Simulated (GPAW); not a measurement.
Wanted: an ASE script for a GPAW 26.7.0 run.

- Task: relaxation of cell and atoms
- Functional: LDA
- Potentials or basis: the program's PAW data sets (release 1.2.1) made for this functional
- Cutoff: 600 eV
- Basis: pw
- k mesh: 8 × 8 × 5
- Occupations: fermi-dirac, width 0.05 eV
- Spin: no spin polarisation
- Maxiter: 150
- Optimizer: BFGS
- Fmax: 0.05 eV/Å
- Max steps: 40
- Convergence: density=1e-05 forces=0.0001

The structure of SnS2 (Berndtite-2T) lies in SnS2.xyz:

```xyz
3
Lattice="3.6390000000 0.0000000000 0.0000000000 -1.8195000000 3.1514664444 0.0000000000 0.0000000000 0.0000000000 5.8680000000" Properties=species:S:1:pos:R:3 pbc="T T T"
Sn     0.0000000000      0.0000000000      0.0000000000
S      1.8195000002      1.0504888147      4.4010000000
S     -0.0000000002      2.1009776297      1.4670000000
```

The input as run:

run.py

```python
from ase.filters import FrechetCellFilter
from ase.io import read, write
from ase.optimize import BFGS
from gpaw import GPAW, PW

atoms = read('SnS2.xyz')

calc = GPAW(mode=PW(600),
            xc='LDA',
            kpts={'size': (8, 8, 5), 'gamma': True},
            occupations={'name': 'fermi-dirac', 'width': 0.05},
            nbands=24,
            convergence={'density': 1e-05, 'forces': 0.0001},
            maxiter=150,
            txt='gpaw.txt')
atoms.calc = calc
opt = BFGS(FrechetCellFilter(atoms), trajectory='relax.traj', logfile='-')
done = opt.run(fmax=0.05, steps=40)
calc.write('gs.gpw')
write('result.traj', atoms)
print('Converged:', done)
print('Cell:', atoms.cell.cellpar().round(4))
print('Volume:', round(atoms.get_volume(), 4))
print(atoms.get_scaled_positions().round(5))
```

Potentials or basis: the program's PAW data sets (release 1.2.1) made for this functional, pw.

Run with:

```bash
$ OMP_NUM_THREADS=1 python run.py
```

Results of the run:

```
Relaxed volume                         : 21.62 Å³/atom
Relaxed cell                           : a = 3.628 Å, b = 3.628 Å, c = 5.690 Å, α = 90.00°, β = 90.00°, γ = 120.00°
Space group after relaxing (to 0.05 Å) : P-3m1 (No. 164)
Energy gained by relaxing              : 1.9 meV/atom
Ionic steps                            : 11
Pressure after relaxing                : -0.1 GPa
Largest force after relaxing           : 0.026 eV/Å
Band gap on the k mesh                 : 1.17 eV, indirect (least direct gap 1.59 eV)
```

Caveat: the real-space grid changes only in steps as the cell moves; spin-orbit coupling is left out, which moves the levels of the heavy elements; an odd mesh through Γ misses points on the zone boundary, where band edges often lie.

It took 6 min on 1 thread of AMD EPYC 7R43 64-Core Processor (Zen 3), with other jobs on the host, peak memory 0.42 GiB.
